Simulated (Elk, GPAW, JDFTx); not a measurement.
# NaCl: programs and potentials compared

```
Cl Na
1.0
     0.00000    2.79406    2.79406
     2.79406    0.00000    2.79406
     2.79406    2.79406    0.00000
Cl Na
1 1
Direct
  0.50000 0.50000 0.50000
  0.00000 0.00000 0.00000
```

The cell is a database's computed one, not the measured one.

Alike in all runs: task single point; functional PBE; k mesh 8 × 8 × 8; occupations fermi-dirac, width 0.05 eV; no spin polarisation; no spin-orbit coupling. Pressure is positive in compression and, in plane waves, holds the error of the finite cutoff.

```tsv
program and potentials	plane-wave cutoff (eV)	notes	band gap (eV)	pressure (GPa)
Elk, all-electron APW+lo	-	-	5.24	-
JDFTx, PseudoDojo-SR-PBE-0.5-standard	1197	8 valence electrons an atom on average	5.22	1.57
GPAW, GPAW PAW data sets (gpaw-data 1.2.1)	800	7 valence electrons an atom on average	5.22	1.52
```

The band gap spans 5.22 (JDFTx, PseudoDojo-SR-PBE-0.5-standard) to 5.24 eV (Elk, all-electron APW+lo), with all-electron results at 5.24. The pressure spans 1.52 (GPAW, GPAW PAW data sets (gpaw-data 1.2.1)) to 1.57 GPa (JDFTx, PseudoDojo-SR-PBE-0.5-standard).

The functional is the same throughout but for its coding, so the spread measures potentials, basis and numerics; runs on potential files found faulty are left out.

Wall time of the runs with 2 atoms in the input: PBE single point in GPAW, 12 s on one thread of Intel Xeon 6975P-C (Granite Rapids). The times give a sense of scale. The hosts were shared, so the times are rough.
